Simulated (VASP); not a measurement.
# From an unnamed-code input to VASP: LiC (database structure)

Unnamed-code input

```yaml
crystal:
  lattice:
    - [-1.8054010564, 2.4109782413, 2.6788736832]
    - [1.8054010564, -2.4109782413, 2.6788736832]
    - [1.8054010564, 2.4109782413, -2.6788736832]
  atoms:
    - { symbol: Li, position: [0.7387458123, 0.2387458123, 0.5] }
    - { symbol: Li, position: [0.2612541877, 0.7612541877, 0.5] }
    - { symbol: C, position: [0.8704487675, 0.0, 0.8704487675] }
    - { symbol: C, position: [0.1295512325, 0.0, 0.1295512325] }
kpoints:
  mp_grid: { grid: [8, 8, 8] }
  band_path:
    path:
      - [0.0, 0.0, 0.0]
      - [0.5, 0.5, -0.5]
      - [0.3635488974, 0.6364511026, -0.3635488974]
      - [-0.3635488974, 0.3635488974, 0.3635488974]
      - [0.4524986438, -0.4524986438, 0.4524986438]
      - [0.5475013562, 0.4524986438, -0.4524986438]
      - [0.0, 0.5, 0.0]
      - [0.25, 0.25, 0.25]
      - [0.5, 0.0, 0.0]
    npoints: 1
hamiltonian:
  xc: pbe
scf:
  occupations: { method: fermi_dirac, width: 0.02 }
  n_extra_bands: 5
output:
  forces: true
  stress: true
  eigenvalues: true
```

Task: Translate this input to VASP.

Result: 

INCAR

```
NSW = 0
NBANDS = 15
ISMEAR = -1
EDIFF = 1E-7
ISIF = 2
GGA = PE
ENCUT = 520
PREC = Accurate
LREAL = .FALSE.
LWAVE = .FALSE.
LASPH = .TRUE.
IBRION = -1
SIGMA = 0.02
NELM = 120
LCHARG = .FALSE.
```

KPOINTS

```
KPOINTS created by Atomic Simulation Environment
0
Gamma
8 8 8
0 0 0
```

KPOINTS_OPT

```
special points
9
Reciprocal
0.0000000000 0.0000000000 0.0000000000 1
0.5000000000 0.5000000000 -0.5000000000 1
0.3635488974 0.6364511026 -0.3635488974 1
-0.3635488974 0.3635488974 0.3635488974 1
0.4524986438 -0.4524986438 0.4524986438 1
0.5475013562 0.4524986438 -0.4524986438 1
0.0000000000 0.5000000000 0.0000000000 1
0.2500000000 0.2500000000 0.2500000000 1
0.5000000000 0.0000000000 0.0000000000 1
```

POSCAR

```
Li C
 1.0000000000000000
    -1.8054010563724154    2.4109782413416685    2.6788736832278564
     1.8054010563724154   -2.4109782413416685    2.6788736832278564
     1.8054010563724154    2.4109782413416685   -2.6788736832278564
 Li  C
   2   2
Cartesian
 -0.0000000000000001  2.4109782413416685  1.2791397470683636
  1.8054010563724159  0.0000000000000000  1.3997339361594934
  0.0000000000000001  4.1972660774787469 -0.0000000000000000
 -0.0000000000000000  0.6246904052045917  0.0000000000000000
```

VASP ran with the recommended PBE PAW datasets (14 valence electrons in the cell). Other inputs would serve too.

```tsv
	unnamed code	VASP
gap between bands v and c	3.33 eV	3.32 eV
least direct gap	3.62 eV	3.63 eV
pressure	1.2 GPa	1.3 GPa
largest force	0.65 eV/Å	0.78 eV/Å
```

Each program uses its own PAW datasets. VASP's cell holds 14 valence electrons and the unnamed code's 14. The unnamed code's stress includes a Pulay correction; VASP's doesn't.

Run time: the PBE single point behind this (4 atoms in its input) took 77 s of wall time on one MPI rank of Intel Xeon Platinum 8488C. Launch command: `mpirun -np 1 vasp_std`. The host was shared with other jobs, which can slow a run.
